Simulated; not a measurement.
## SrLi₂SiO₄: field gradients at two levels of theory

Cell: a computed structure from the Materials Project (it need not be an observed phase), taken as it stands.

Space group P3_121 (No. 152); a = 5.0812, c = 12.5812 Å, γ = 120.00°.

```csv
site,Wyckoff,site symmetry,x,y,z
Li,6c,1,0.6641,0.5920,0.7454
Sr,3b,.2.,0.4193,0.0000,0.8333
Si,3a,.2.,0.2773,0.0000,0.3333
O13,6c,1,0.5506,0.5148,0.1064
O19,6c,1,0.0666,0.7610,0.9960
```

One atom of each set is listed.

First run. Level of theory: DFT, PBE, plane waves and PAW, scalar-relativistic, 420 eV cutoff, Γ-centred 6×6×2 k-points, Fermi–Dirac smearing 0.02 eV.

```
site  V_zz (10²¹ V/m²)     η
  Li             -0.14  0.43
  Sr             -5.57  0.79
  Si              0.82  0.60
 O13              4.09  0.21
 O19              4.23  0.18
```

Second run. The same atoms and settings, except that the functional is r2SCAN and the cutoff is 500 eV.

(1) Given the first result, estimate the second.

## Answers

(1) 

```json
{"site": "Li", "V_zz": "-0.14", "η": "0.44", "change of V_zz": "0.00"}
{"site": "Sr", "V_zz": "-5.74", "η": "0.79", "change of V_zz": "-0.17"}
{"site": "Si", "V_zz": "0.83", "η": "0.63", "change of V_zz": "+0.01"}
{"site": "O13", "V_zz": "4.08", "η": "0.25", "change of V_zz": "-0.01"}
{"site": "O19", "V_zz": "4.24", "η": "0.19", "change of V_zz": "+0.01"}
```

The largest change of V_zz is on Sr, from -5.57 to -5.74. In per cent, |V_zz| changes by +3 on Sr, +1 on Si, 0 on O (all sites that start above 0.5).

Without spin–orbit coupling (the program notes it for Sr) the gradients can shift by some per cent, and by up to a factor of two, as the program warns. With these PAW files V_zz is typically within 2 to 3 % of all-electron values, but misses above 10 % occur on Li.
For the second run: At this cell the principal stresses reach 5 GPa in size with r2SCAN, which can matter for small gradients. The largest force is 0.5 eV/Å, so the atoms aren't at the calculated equilibrium and relaxing them would move these values.

Of two timed runs behind this (inputs of 24 atoms), the shorter needed 61 s of wall time and the longer 1.9 min, on one thread of Arm Neoverse V2. Launch command: `dft run input.yaml --threads 1 --pin off --max-ram 2560MiB --backend cpu --events-out ev --progress --plain --runs-dir out`. The hosts were shared, and the program was a development build.
